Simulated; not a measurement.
Here is a calculation.

Contents of input.yaml:

```yaml
crystal:
  lattice:
    - [1.4284568561, 0.8247199504, 5.3295469576]
    - [-1.4284568561, 0.8247199504, 5.3295469576]
    - [0.0, -1.6494399008, 5.3295469576]
  atoms:
    - { symbol: W, position: [0.001612, 0.001612, 0.001612] }
    - { symbol: Cr, position: [0.167906, 0.167906, 0.167906], spin: 3.0 }
    - { symbol: "N", position: [0.752632, 0.752632, 0.752632] }
    - { symbol: "N", position: [0.583049, 0.583049, 0.583049] }
hamiltonian:
  xc: lda
  pseudopotentials: { kind: paw }
  hubbard:
    sites: [{ species: Cr, l: d, u_eff: 3.0 }, { species: W, l: d, u_eff: 3.0 }]
magnetization:
  spin_polarized: true
kpoints:
  mp_grid: { grid: [11, 11, 11] }
  band_path:
    path:
      - [[0.0, 0.0, 0.0], [0.5, 0.0, 0.0], [0.5, 0.182630646, -0.182630646]]
      - [[0.817369354, 0.5, 0.182630646], [0.5, 0.5, 0.5], [0.0, 0.0, 0.0], [0.341315323, 0.0, -0.341315323]]
      - [[0.658684677, 0.341315323, 0.0], [0.5, 0.5, 0.0], [0.658684677, 0.658684677, 0.182630646], [0.5, 0.5, 0.5]]
      - [[0.5, 0.0, 0.0], [0.817369354, 0.341315323, 0.341315323]]
    npoints: 14
scf:
  occupations: { method: fermi_dirac, width: 0.05 }
  n_extra_bands: 10
output:
  forces: true
  stress: true
  eigenvalues: true
  fatbands: false
```

Potentials or basis: built-in PAW.

The run is started by

```bash
$ dft run input.yaml --threads 2 --pin off --max-ram 5632MiB --backend cpu --events-out ev --progress --plain --runs-dir out
```

(1) Predict the net moment.

(2) Estimate the band gap on the k mesh.

Answers

(1) 3.46 μB per cell.

(2) none (metal or under the smearing width).

Caveat: the magnetic or orbital state may not be the lowest; spin-orbit coupling is left out, which moves the levels of the heavy elements; a cell with one magnetic atom can't hold antiferromagnetic order, which such compounds often take.

Cost: the LDA+U band structure behind this (4 atoms in its input) took 3.9 min of wall time on 2 threads of Intel Xeon Platinum 8488C (Sapphire Rapids), with a peak memory of 2.5 GiB. The host was shared, and the program was a development build.
